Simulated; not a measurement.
MnPd (P4/mmm): the volume from the results

The reference geometry is a structure as deposited in COD; nothing is relaxed.

Functional, mesh and filling: PBEsol, 10×10×8 k mesh, Fermi–Dirac smearing of 0.1 eV. PAW means the program on its default frozen-core files. Site moments are integrated in spheres about the atoms.

The input and its command:

```yaml
crystal:
  lattice:
    - [2.877, 0.0, 0.0]
    - [0.0, 2.877, 0.0]
    - [0.0, 0.0, 3.585]
  atoms:
    - { symbol: Mn, position: [0.0, 0.0, 0.0], spin: 4.0 }
    - { symbol: Pd, position: [0.5, 0.5, 0.5] }
magnetization:
  spin_polarized: true
kpoints:
  mp_grid: { grid: [10, 10, 8] }
scf:
  occupations: { method: fermi_dirac, width: 0.1 }
  lower_state_search: "off"
hamiltonian:
  xc: pbesol
  pseudopotentials: { kind: paw }
output:
  forces: true
  stress: true
  eigenvalues: true
  populations: true
```

Command: `dft run input.yaml --threads 1 --pin off --max-ram 3072MiB --backend cpu --events-out ev --progress --plain --runs-dir out`

The cell is scaled evenly, and every run starts from the same moments. Some of the runs:

| V/V₀ | cell moment (μB) | largest site moment (μB) | F − F(V₀) (meV/atom) |
| --- | --- | --- | --- |
| 0.74 | 2.06 | 1.79 | 529 |
| 0.96 | 4.28 | 3.78 | -8 |
| 1 | 4.34 | 3.86 | 0 |

Problem. Another run of the series gave cell moment (μB) = 4.22, largest site moment (μB) = 3.69, F − F(V₀) (meV/atom) = 9. At which V/V₀ was it made?
A. 0.8
B. 0.86
C. 1.25
D. 0.92
E. 0.66
F. 1.04
G. 1.1

Solution. D. V/V₀ = 0.92.

Problem. Another run of the series gave cell moment (μB) = 4.06, largest site moment (μB) = 3.52, F − F(V₀) (meV/atom) = 96. At which V/V₀ was it made?
A. 0.86
B. 0.8
C. 1.25
D. 1.04
E. 0.66
F. 0.92
G. 1.1

Solution. A. V/V₀ = 0.86.

The whole series:

| V/V₀ | cell moment (μB) | largest site moment (μB) | F − F(V₀) (meV/atom) |
| --- | --- | --- | --- |
| 0.66 | 1.33 | 1.14 | 1147 |
| 0.74 | 2.06 | 1.79 | 529 |
| 0.8 | 3.61 | 3.11 | 276 |
| 0.86 | 4.06 | 3.52 | 96 |
| 0.92 | 4.22 | 3.69 | 9 |
| 0.96 | 4.28 | 3.78 | -8 |
| 1 | 4.34 | 3.86 | 0 |
| 1.04 | 4.39 | 3.93 | 27 |
| 1.1 | 4.47 | 4.03 | 94 |
| 1.25 | 4.59 | 4.22 | 345 |

The PAW files were made with PBE; the program remakes their cores once for the run's functional and then keeps them frozen. Under strong compression frozen cores are worth checking against an all-electron run. The runs typed with the search for lower states off end where their start leads. These are results for the start and cell typed. The real compound can order otherwise, in a larger cell, or not at all, since semilocal functionals at zero temperature often overstate magnetism.

Timing: 10 timed runs behind this (inputs of 2 atoms) took 11 to 22 s of wall time each (median 14 s), on one thread of Arm Neoverse V1. The hosts were shared, and the program was a development build.
